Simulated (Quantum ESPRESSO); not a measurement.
# Co (P-3m1) in Quantum ESPRESSO: further runs

One crystal, Co, is run at these levels: LDA, PBEsol; tasks: single point, equation of state, band structure.

Everything below comes from runs of Quantum ESPRESSO 7.5. Logs are shortened: lines on timing, memory, paths and dates and some standing lists are left out, and cuts for length are marked.

## Step 1: The crystal as given

The structure is trigonal, space group P-3m1 (No. 164). The conventional cell has a = 2.487 Å, b = 2.487 Å, c = 4.063 Å, α = 90.00°, β = 90.00°, γ = 120.00°. Around Co (site symmetry 3m) lie 12 Co at 2.42 to 2.55 Å.

## Step 2: Single point, LDA, collinear spin, ferromagnetic start, 10.23 Å³/atom

File pw.in:

```
&CONTROL
  calculation = 'scf'
  prefix = 'pwscf'
  outdir = './tmp'
  pseudo_dir = './pseudo'
  tstress = .true.
  disk_io = 'nowf'
/
&SYSTEM
  ibrav = 0
  nat = 2
  ntyp = 1
  ecutwfc = 56
  ecutrho = 448
  nbnd = 28
  occupations = 'smearing'
  smearing = 'fd'
  degauss = 0.00367493
  nspin = 2
  starting_magnetization(1) = 0.1176
/
&ELECTRONS
  conv_thr = 4d-10
  electron_maxstep = 120
  mixing_beta = 0.3
/
ATOMIC_SPECIES
Co    58.9332 co_lda_v1.2.uspp.F.UPF
CELL_PARAMETERS angstrom
   2.4365880777    0.0000000000    0.0000000000
  -1.2182940388    2.1101471738    0.0000000000
   0.0000000000    0.0000000000    3.9803419532
ATOMIC_POSITIONS crystal
Co     0.3333333333    0.6666666667    0.7401390000
Co     0.6666666667    0.3333333333    0.2598610000
K_POINTS automatic
12 12 7 0 0 0
```

Potentials or basis: GBRV 1.5 LDA.

The run is started by

```bash
$ OMP_NUM_THREADS=1 mpirun -n 2 pw.x -nk 2 -in pw.in > pw.out
```

pw.out:

```text
This program is part of the open-source Quantum ESPRESSO suite
     for quantum simulation of materials; please cite
         "P. Giannozzi et al., J. Phys.:Condens. Matter 21 395502 (2009);
         "P. Giannozzi et al., J. Phys.:Condens. Matter 29 465901 (2017);
         "P. Giannozzi et al., J. Chem. Phys. 152 154105 (2020);
     in publications or presentations arising from this work. More details at

     Message from routine setup:
     using ibrav=0 with symmetry is DISCOURAGED, use correct ibrav instead

     K-points division:     npool     =       2
     Subspace diagonalization in iterative solution of the eigenvalue problem:
     a serial algorithm will be used

     G-vector sticks info
     --------------------
     sticks:   dense  smooth     PW     G-vecs:    dense   smooth      PW
     Sum         649     313    109                22071     7715    1389

     Using Slab Decomposition

     bravais-lattice index     =            0
     lattice parameter (alat)  =       4.6045  a.u.
     unit-cell volume          =     138.1058 (a.u.)^3
     number of atoms/cell      =            2
     number of atomic types    =            1
     number of electrons       =        34.00
     number of Kohn-Sham states=           28
     kinetic-energy cutoff     =      56.0000  Ry
     charge density cutoff     =     448.0000  Ry
     scf convergence threshold =      4.0E-10
     mixing beta               =       0.3000
     number of iterations used =            8  plain     mixing
     Exchange-correlation= SLA  PZ   NOGX NOGC
                           (   1   1   0   0   0   0   0)

     celldm(1)=   4.604484  celldm(2)=   0.000000  celldm(3)=   0.000000
     celldm(4)=   0.000000  celldm(5)=   0.000000  celldm(6)=   0.000000

     crystal axes: (cart. coord. in units of alat)
               a(1) = (   1.000000   0.000000   0.000000 )
               a(2) = (  -0.500000   0.866025   0.000000 )
               a(3) = (   0.000000   0.000000   1.633572 )

     reciprocal axes: (cart. coord. in units 2 pi/alat)
               b(1) = (  1.000000  0.577350 -0.000000 )
               b(2) = (  0.000000  1.154701  0.000000 )
               b(3) = (  0.000000 -0.000000  0.612155 )

     PseudoPot. # 1 for Co read from file:
     co_lda_v1.2.uspp.F.UPF
     Pseudo is Ultrasoft + core correction, Zval = 17.0
     Generated by new atomic code, or converted to UPF format
     Using radial grid of  863 points,  6 beta functions with:
                l(1) =   0
                l(2) =   0
                l(3) =   1
                l(4) =   1
                l(5) =   2
                l(6) =   2
     Q(r) pseudized with  8 coefficients,  rinner =    1.200   1.200   1.200
                                                       1.200   1.200

     atomic species   valence    mass     pseudopotential
     Co               17.00    58.93320     Co( 1.00)

     Starting magnetic structure
     atomic species   magnetization
     Co              0.118

     12 Sym. Ops., with inversion, found

   Cartesian axes

     site n.     atom                  positions (alat units)
         1        Co     tau(   1) = (  -0.0000000   0.5773503   1.2090703  )
         2        Co     tau(   2) = (   0.5000000   0.2886751   0.4245016  )

     number of k points=   112  Fermi-Dirac smearing, width (Ry)=  0.0037

     Number of k-points >= 100: set verbosity='high' to print them.

     Dense  grid:    22071 G-vectors     FFT dimensions: (  32,  32,  54)

     Smooth grid:     7715 G-vectors     FFT dimensions: (  24,  24,  36)

     Check: negative core charge=   -0.000038
     Generating pointlists ...
     new r_m :   0.4018 (alat units)  1.8502 (a.u.) for type    1

     Initial potential from superposition of free atoms

     starting charge      32.0000, renormalised to      34.0000
     Starting wfcs are   26 randomized atomic wfcs +    2 random wfcs

     Self-consistent Calculation

     iteration #  1     ecut=    56.00 Ry     beta= 0.30
     Davidson diagonalization with overlap
     ethr =  1.00E-02,  avg # of iterations =  4.6

     total energy              =    -593.69736549 Ry
     estimated scf accuracy    <      13.89372661 Ry

     total magnetization       =     1.92 Bohr mag/cell
     absolute magnetization    =     1.97 Bohr mag/cell

     iteration #  2     ecut=    56.00 Ry     beta= 0.30
     Davidson diagonalization with overlap
     ethr =  1.00E-02,  avg # of iterations =  2.0

     total energy              =    -596.60302394 Ry
     estimated scf accuracy    <       0.46153808 Ry

     total magnetization       =     3.01 Bohr mag/cell
     absolute magnetization    =     3.15 Bohr mag/cell

     iteration #  3     ecut=    56.00 Ry     beta= 0.30
     Davidson diagonalization with overlap
     ethr =  1.36E-03,  avg # of iterations =  1.0

     total energy              =    -596.68489505 Ry
     estimated scf accuracy    <       0.00686982 Ry

     total magnetization       =     3.10 Bohr mag/cell
     absolute magnetization    =     3.25 Bohr mag/cell

     iteration #  4     ecut=    56.00 Ry     beta= 0.30
     Davidson diagonalization with overlap
     ethr =  2.02E-05,  avg # of iterations =  3.7

     total energy              =    -596.68562902 Ry
     estimated scf accuracy    <       0.00178609 Ry

     total magnetization       =     3.10 Bohr mag/cell
     absolute magnetization    =     3.27 Bohr mag/cell

     iteration #  5     ecut=    56.00 Ry     beta= 0.30
     Davidson diagonalization with overlap
     ethr =  5.25E-06,  avg # of iterations =  2.0

     total energy              =    -596.68593176 Ry
     estimated scf accuracy    <       0.00036987 Ry

     total magnetization       =     3.10 Bohr mag/cell
     absolute magnetization    =     3.30 Bohr mag/cell

     iteration #  6     ecut=    56.00 Ry     beta= 0.30
     Davidson diagonalization with overlap
     ethr =  1.09E-06,  avg # of iterations =  1.1

     total energy              =    -596.68599390 Ry
     estimated scf accuracy    <       0.00006594 Ry

     total magnetization       =     3.10 Bohr mag/cell
     absolute magnetization    =     3.31 Bohr mag/cell

     iteration #  7     ecut=    56.00 Ry     beta= 0.30
     Davidson diagonalization with overlap
     ethr =  1.94E-07,  avg # of iterations =  1.0

     total energy              =    -596.68599272 Ry
     estimated scf accuracy    <       0.00004511 Ry

     total magnetization       =     3.11 Bohr mag/cell
     absolute magnetization    =     3.33 Bohr mag/cell

     iteration #  8     ecut=    56.00 Ry     beta= 0.30
     Davidson diagonalization with overlap
     ethr =  1.33E-07,  avg # of iterations =  1.5

     total energy              =    -596.68600245 Ry
     estimated scf accuracy    <       0.00000290 Ry

     total magnetization       =     3.11 Bohr mag/cell
     absolute magnetization    =     3.34 Bohr mag/cell

     iteration #  9     ecut=    56.00 Ry     beta= 0.30
     Davidson diagonalization with overlap
     ethr =  8.54E-09,  avg # of iterations =  1.5

     total energy              =    -596.68600326 Ry
     estimated scf accuracy    <       0.00000057 Ry

     total magnetization       =     3.12 Bohr mag/cell
     absolute magnetization    =     3.34 Bohr mag/cell

     iteration # 10     ecut=    56.00 Ry     beta= 0.30
     Davidson diagonalization with overlap
     ethr =  1.68E-09,  avg # of iterations =  1.1

     total energy              =    -596.68600337 Ry
     estimated scf accuracy    <       0.00000013 Ry

     total magnetization       =     3.12 Bohr mag/cell
     absolute magnetization    =     3.35 Bohr mag/cell

     iteration # 11     ecut=    56.00 Ry     beta= 0.30
     Davidson diagonalization with overlap
     ethr =  3.70E-10,  avg # of iterations =  1.4

     total energy              =    -596.68600343 Ry
     estimated scf accuracy    <          6.1E-10 Ry

     total magnetization       =     3.12 Bohr mag/cell
     absolute magnetization    =     3.35 Bohr mag/cell

     iteration # 12     ecut=    56.00 Ry     beta= 0.30
     Davidson diagonalization with overlap
     ethr =  1.80E-12,  avg # of iterations =  2.0

     Magnetic moment per site  (integrated on atomic sphere of radius R)
     atom   1 (R=0.402)  charge= 15.4153  magn=  1.6130
     atom   2 (R=0.402)  charge= 15.4153  magn=  1.6130

     End of self-consistent calculation

     Number of k-points >= 100: set verbosity='high' to print the bands.

     the Fermi energy is    19.3800 ev

!    total energy              =    -596.68600343 Ry
     estimated scf accuracy    <          3.5E-10 Ry
     smearing contrib. (-TS)   =      -0.00113137 Ry
     internal energy E=F+TS    =    -596.68487206 Ry

     The total energy is F=E-TS. E is the sum of the following terms:
     one-electron contribution =    -297.70633950 Ry
     hartree contribution      =     171.96896673 Ry
     xc contribution           =     -64.57133745 Ry
     ewald contribution        =    -406.37616185 Ry

     total magnetization       =     3.12 Bohr mag/cell
     absolute magnetization    =     3.35 Bohr mag/cell

     convergence has been achieved in  12 iterations

     Computing stress (Cartesian axis) and pressure

          total   stress  (Ry/bohr**3)                   (kbar)     P=      -46.66
  -0.00024263   0.00000000   0.00000000          -35.69        0.00        0.00
   0.00000000  -0.00024263  -0.00000000            0.00      -35.69       -0.00
   0.00000000  -0.00000000  -0.00046635            0.00       -0.00      -68.60

=------------------------------------------------------------------------------=
   JOB DONE.
=------------------------------------------------------------------------------=
```

Wall time 21 s (2 MPI ranks of AMD EPYC 9R45 (Zen 5), shared host); peak memory 0.28 GiB.

What came out:

```yaml
Free_energy: -8118.3267 eV
Pressure: -4.7 GPa
Band_gap_on_the_k_mesh: none (metal or under the smearing width)
Net_moment: 3.12 μB per cell
Absolute_moment: 3.35 μB per cell
Site_moments: Co +1.61 μB
Valence_electrons_inside_the_program's_atomic_spheres: Co 15.42
```

## Step 3: Single point, LDA, collinear spin, ferromagnetic start, 10.45 Å³/atom

pw.in, as its differences from that of step 2:

```diff
@@ -29,5 +29,5 @@
 CELL_PARAMETERS angstrom
-   2.4365880777    0.0000000000    0.0000000000
-  -1.2182940388    2.1101471738    0.0000000000
-   0.0000000000    0.0000000000    3.9803419532
+   2.4537477140    0.0000000000    0.0000000000
+  -1.2268738570    2.1250078548    0.0000000000
+   0.0000000000    0.0000000000    4.0083734539
 ATOMIC_POSITIONS crystal
```

Potentials or basis: GBRV 1.5 LDA.

The run is started by

```bash
$ OMP_NUM_THREADS=1 mpirun -n 2 pw.x -nk 2 -in pw.in > pw.out
```

Run time: 22 s. Hardware: 2 MPI ranks of AMD EPYC 9R45 (Zen 5), shared host; peak memory 0.28 GiB.

The run converged. Its results:

```
Free energy                                           : -8118.3081 eV
Pressure                                              : -9.4 GPa
Band gap on the k mesh                                : none (metal or under the smearing width)
Net moment                                            : 3.18 μB per cell
Absolute moment                                       : 3.41 μB per cell
Site moments                                          : Co +1.64 μB
Valence electrons inside the program's atomic spheres : Co 15.43
```

## Step 4: Single point, LDA, collinear spin, ferromagnetic start, 10.67 Å³/atom

pw.in, as its differences from that of step 3:

```diff
@@ -29,5 +29,5 @@
 CELL_PARAMETERS angstrom
-   2.4537477140    0.0000000000    0.0000000000
-  -1.2268738570    2.1250078548    0.0000000000
-   0.0000000000    0.0000000000    4.0083734539
+   2.4706706468    0.0000000000    0.0000000000
+  -1.2353353234    2.1396635445    0.0000000000
+   0.0000000000    0.0000000000    4.0360182824
 ATOMIC_POSITIONS crystal
```

The run is started by

```bash
$ OMP_NUM_THREADS=1 mpirun -n 2 pw.x -nk 2 -in pw.in > pw.out
```

Run time: 22 s. Hardware: 2 MPI ranks of AMD EPYC 9R45 (Zen 5), shared host; peak memory 0.3 GiB.

The run converged. Its results:

```
Free energy                                           : -8118.2773 eV
Pressure                                              : -13.6 GPa
Band gap on the k mesh                                : none (metal or under the smearing width)
Net moment                                            : 3.23 μB per cell
Absolute moment                                       : 3.47 μB per cell
Site moments                                          : Co +1.67 μB
Valence electrons inside the program's atomic spheres : Co 15.45
```

## Step 5: Single point, LDA, collinear spin, ferromagnetic start, 10.89 Å³/atom

pw.in, as its differences from that of step 4:

```diff
@@ -29,5 +29,5 @@
 CELL_PARAMETERS angstrom
-   2.4706706468    0.0000000000    0.0000000000
-  -1.2353353234    2.1396635445    0.0000000000
-   0.0000000000    0.0000000000    4.0360182824
+   2.4873648738    0.0000000000    0.0000000000
+  -1.2436824369    2.1541211692    0.0000000000
+   0.0000000000    0.0000000000    4.0632895034
 ATOMIC_POSITIONS crystal
```

The run is started by

```bash
$ OMP_NUM_THREADS=1 mpirun -n 2 pw.x -nk 2 -in pw.in > pw.out
```

It took 22 s on 2 MPI ranks of AMD EPYC 9R45 (Zen 5), shared host; peak memory 0.3 GiB.

It converged, with:

```
Free energy                                           : -8118.2357 eV
Pressure                                              : -17.4 GPa
Band gap on the k mesh                                : none (metal or under the smearing width)
Net moment                                            : 3.27 μB per cell
Absolute moment                                       : 3.52 μB per cell
Site moments                                          : Co +1.69 μB
Valence electrons inside the program's atomic spheres : Co 15.47
```

## Step 6: Single point, LDA, collinear spin, ferromagnetic start, 11.10 Å³/atom

pw.in, as its differences from that of step 5:

```diff
@@ -29,5 +29,5 @@
 CELL_PARAMETERS angstrom
-   2.4873648738    0.0000000000    0.0000000000
-  -1.2436824369    2.1541211692    0.0000000000
-   0.0000000000    0.0000000000    4.0632895034
+   2.5038379689    0.0000000000    0.0000000000
+  -1.2519189845    2.1683872881    0.0000000000
+   0.0000000000    0.0000000000    4.0901994896
 ATOMIC_POSITIONS crystal
```

Potentials or basis: GBRV 1.5 LDA.

The run is started by

```bash
$ OMP_NUM_THREADS=1 mpirun -n 2 pw.x -nk 2 -in pw.in > pw.out
```

Wall time 22 s (2 MPI ranks of AMD EPYC 9R45 (Zen 5), shared host); peak memory 0.3 GiB.

Results (log left out):

```yaml
Free_energy: -8118.1843 eV
Pressure: -20.7 GPa
Band_gap_on_the_k_mesh: none (metal or under the smearing width)
Net_moment: 3.30 μB per cell
Absolute_moment: 3.56 μB per cell
Site_moments: Co +1.71 μB
Valence_electrons_inside_the_program's_atomic_spheres: Co 15.48
```

## Step 7: Single point, LDA, collinear spin, ferromagnetic start, 11.32 Å³/atom

pw.in, as its differences from that of step 6:

```diff
@@ -29,5 +29,5 @@
 CELL_PARAMETERS angstrom
-   2.5038379689    0.0000000000    0.0000000000
-  -1.2519189845    2.1683872881    0.0000000000
-   0.0000000000    0.0000000000    4.0901994896
+   2.5200971126    0.0000000000    0.0000000000
+  -1.2600485563    2.1824681195    0.0000000000
+   0.0000000000    0.0000000000    4.1167599708
 ATOMIC_POSITIONS crystal
```

The run is started by

```bash
$ OMP_NUM_THREADS=1 mpirun -n 2 pw.x -nk 2 -in pw.in > pw.out
```

It took 23 s on 2 MPI ranks of AMD EPYC 9R45 (Zen 5), shared host; peak memory 0.3 GiB.

It converged, with:

* Free energy: -8118.1243 eV
* Pressure: -23.7 GPa
* Band gap on the k mesh: none (metal or under the smearing width)
* Net moment: 3.33 μB per cell
* Absolute moment: 3.60 μB per cell
* Site moments: Co +1.73 μB
* Valence electrons inside the program's atomic spheres: Co 15.50

## Step 8: Single point, LDA, collinear spin, ferromagnetic start, 11.54 Å³/atom

pw.in, as its differences from that of step 7:

```diff
@@ -29,5 +29,5 @@
 CELL_PARAMETERS angstrom
-   2.5200971126    0.0000000000    0.0000000000
-  -1.2600485563    2.1824681195    0.0000000000
-   0.0000000000    0.0000000000    4.1167599708
+   2.5361491194    0.0000000000    0.0000000000
+  -1.2680745597    2.1963695652    0.0000000000
+   0.0000000000    0.0000000000    4.1429820789
 ATOMIC_POSITIONS crystal
```

The run is started by

```bash
$ OMP_NUM_THREADS=1 mpirun -n 2 pw.x -nk 2 -in pw.in > pw.out
```

Wall time 23 s (2 MPI ranks of AMD EPYC 9R45 (Zen 5), shared host); peak memory 0.3 GiB.

Results (log left out):

* Free energy: -8118.0565 eV
* Pressure: -26.4 GPa
* Band gap on the k mesh: none (metal or under the smearing width)
* Net moment: 3.36 μB per cell
* Absolute moment: 3.63 μB per cell
* Site moments: Co +1.74 μB
* Valence electrons inside the program's atomic spheres: Co 15.51

## Step 9: Equation of state, LDA, collinear spin, ferromagnetic start

Potentials or basis: GBRV 1.5 LDA.

No new run: the results of the series are fitted here.

Results:

| Property | Result |
| --- | --- |
| Equilibrium volume | 10.05 Å³/atom (rough: see the caveat) |
| Bulk modulus at fixed shape and positions | 256 GPa (rough) |

Energy against volume, from the lowest point:
```tsv
volume (Å³/atom)	energy (meV/atom)
10.233	0.00
10.450	9.29
10.668	24.66
10.886	45.49
11.103	71.17
11.321	101.18
11.539	135.06
```

Caveat: the minimum lies near or beyond the end of the volumes run; the cell was scaled at fixed shape and fractional positions, which overstates the stiffness of a crystal with free parameters, most of all of layers and chains.

(Part 1 of 2 ends here.)
